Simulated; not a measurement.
Input and command of a plane-wave DFT calculation:

```yaml
crystal:
  lattice:
    - [0.0, 3.4943867838, 3.4943867838]
    - [3.4943867838, 0.0, 3.4943867838]
    - [3.4943867838, 3.4943867838, 0.0]
  atoms:
    - { symbol: Hf, position: [0.5, 0.5, 0.5] }
    - { symbol: Hf, position: [0.75, 0.75, 0.75] }
    - { symbol: Co, position: [0.125, 0.125, 0.125], spin: 3.0 }
    - { symbol: Co, position: [0.625, 0.125, 0.125], spin: 3.0 }
    - { symbol: Co, position: [0.125, 0.125, 0.625], spin: 3.0 }
    - { symbol: Co, position: [0.125, 0.625, 0.125], spin: 3.0 }
basis:
  ecutwfc: 420
kpoints:
  mp_grid: { grid: [10, 10, 10] }
hamiltonian:
  xc: pbe
scf:
  occupations: { method: gaussian, width: 0.1 }
  lower_state_search: "off"
output:
  forces: true
  stress: true
  eigenvalues: true
  populations: true
magnetization:
  spin_polarized: true
```

```bash
dft run input.yaml --threads 1 --pin off --max-ram 2560MiB --backend cpu --events-out ev --progress --plain --runs-dir out
```

Processor: Arm Neoverse V1, 1 thread, on a host shared with other jobs.

Q: How long does it run, and how much memory does it take?

A: About 91 s on 1 thread of Arm Neoverse V1, with other jobs on the host, peak memory 0.7 GiB. It solves 80 bands at 47 k points (the mesh reduced by the symmetry that the task leaves, which can be less than the crystal's) with about 1687 plane waves, in 16 SCF iterations.
